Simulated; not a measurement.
All numbers below come from DFT PBE, scalar-relativistic, plane waves, PAW. All cells share a 420 eV cutoff and Γ-centred k meshes spaced about 0.3 Å⁻¹ or finer (0.25 for metals, 2π included). No spin polarisation.

A search over trial structures of BaGe gave this relaxed cell.

```cif
data_structure
_symmetry_space_group_name_H-M 'Cmcm'
_symmetry_Int_Tables_number 63
_cell_length_a 5.0800
_cell_length_b 12.1636
_cell_length_c 4.3439
_cell_angle_alpha 90.000
_cell_angle_beta 90.000
_cell_angle_gamma 90.000
_cell_volume 268.42
loop_
_atom_site_label
_atom_site_type_symbol
_atom_site_symmetry_multiplicity
_atom_site_Wyckoff_symbol
_atom_site_fract_x
_atom_site_fract_y
_atom_site_fract_z
_atom_site_occupancy
Ba1 Ba 4 c 0.00000 0.13651 0.25000 1
Ge1 Ge 4 c 0.00000 0.43549 0.25000 1
```

Problem. Is this structure dynamically stable?

Solution. As far as tested, yes. The phonons on a 2×2×2 q mesh of the computed 4-atom cell show no imaginary mode. (Phonon run: 8×8×8 k mesh, Gaussian smearing of 0.10 eV.) After random moves of the atoms it relaxes back. The optical modes at Γ run from 70 to 180 cm⁻¹. The cell is of the CrB type. Around Ba lie 7 Ge at 3.45–3.64 Å, 2 Ba at 3.97 Å and 6 Ba at 4.33–4.34 Å; around Ge lie 2 Ge at 2.68 Å and 7 Ba at 3.45–3.64 Å. It has the structure into which a cell as deposited in COD relaxes. The phonon run warned that its eigensolver hadn't fully converged.

Phonons of metals hang on the k mesh and the smearing.

Wall times, where recorded: PBE cell relaxation (3 runs, 4 atoms), 36 to 42 s each on one thread; PBE phonon run, 4.2 min on 3 threads. They ran on AMD EPYC 9R45 (Zen 5). Launch command of the longest: `dft run input.yaml --threads 3 --pin off --max-ram 7680MiB --backend cpu --events-out ev --progress --plain --runs-dir out`. Each time covers all that its run computed. The hosts were shared, and the program was a development build.
